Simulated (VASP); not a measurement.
A run of VASP 6.6.1:

INCAR

```
  PREC = Accurate
  ENCUT = 350
  EDIFF = 1E-5
  ISMEAR = 0
  SIGMA = 0.03
  LREAL = Auto
  LASPH = True
  NELM = 120
  ALGO = Normal
  ISIF = 2
  LWAVE = False
  LCHARG = False
  ISPIN = 2
  MAGMOM = 0 0 0 0 0 0 0 0 0 0 0 0.6 -0.6 0.6 0 0 0 0 0 0.6 0 0 0
  LORBIT = 11
  NUPDOWN = 0
  GGA = PS
  ISYM = 0
```

Contents of KPOINTS:

```
Automatic mesh
0
Gamma
  2 3 3
```

Contents of POSCAR:

```
Si                                      
1.0
    0.0000000000      8.1555000000      8.1555000000
    5.4370000000      0.0000000000      5.4370000000
    5.4370000000      5.4370000000      0.0000000000
  Si            
    23
Direct
     0.9964681317567686    0.0016975993360224    0.5018107161422115
     0.9965487710249110    0.5006438263208026    0.0018763079894351
     0.9949750737301321    0.5019633491727837    0.5039981663042684
     0.3340576095139142    0.9996518302639329    0.0003139449164196
     0.3253329788213408    0.0026534989462482    0.5094514974727856
     0.3263877966798948    0.5068560985947185    0.0037336327558324
     0.3318075712028375    0.5006445658436318    0.5013012899577601
     0.6706995171603497    0.0031409456497490    0.0037181535325669
     0.6728764630968018    0.0024169872027231    0.4866986931907180
     0.6727471264021896    0.4871994030257131    0.0022649964598029
     0.6643106318480460    0.5014475250179079    0.5019997866520357
     0.0789988373993460    0.1232160732011110    0.1242538257203489
     0.0724939572736228    0.1260048770981172    0.6388425655449459
     0.0740575241849825    0.6329362270090785    0.1283115713404555
     0.0809808240023081    0.6260684643535352    0.6263297863376593
     0.4141374737027705    0.1285627037754718    0.1309806064824871
     0.4189235641279351    0.1254850353969565    0.6216743832238778
     0.4188633991948070    0.6209578673703582    0.1262017059646577
     0.4133898393195483    0.6270281414618962    0.6278983959854835
     0.7835277612457932    0.1078164147732279    0.1068857564575456
     0.7460165314974967    0.1258545616666639    0.6276107035986673
     0.7461335876629680    0.6271263917620714    0.1263882282639064
     0.7458000291512413    0.6283316127572898    0.6282362857061478
```

Potentials or basis: VASP PAW PBE potentials, release 64 (Si).

Command:

```console
$ cat potpaw_PBE.64/Si/POTCAR > POTCAR
$ mpirun -np 1 vasp_std > vasp.out
```

Hardware: 1 thread of Intel(R) Xeon(R) Platinum 8259CL CPU @ 2.50GHz (Skylake/Cascade Lake), with other jobs on the host.

Problem. Estimate the wall time of this run.

Solution. It took 7 min on 1 thread of Intel(R) Xeon(R) Platinum 8259CL CPU @ 2.50GHz (Skylake/Cascade Lake) (shared host), peak memory 0.58 GiB. Counts: scf iterations 14, k points 10.
